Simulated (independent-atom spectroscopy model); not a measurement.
Ca₃PN: ion backscattering

Material: Ca₃PN, density 2.593 g/cm³ (from a cell in the Crystallography Open Database). Simulated ion backscattering from a thin film (Rutherford cross sections with L'Ecuyer screening, mean atomic weights, no energy loss or resonances); ideal resolution, and atoms about as light as the ion give no peak.

Conditions: 0.2 MeV ¹H ions, scattering angle 170°.

| energy (keV) | assignment | relative intensity | kinematic factor | cross section (b/sr) |
| --- | --- | --- | --- | --- |
| 150.3 | N | 4.1 | 0.7513 | 1.59 |
| 175.8 | P | 18.8 | 0.8789 | 7.32 |
| 181.0 | Ca | 100.0 | 0.9050 | 13.0 |
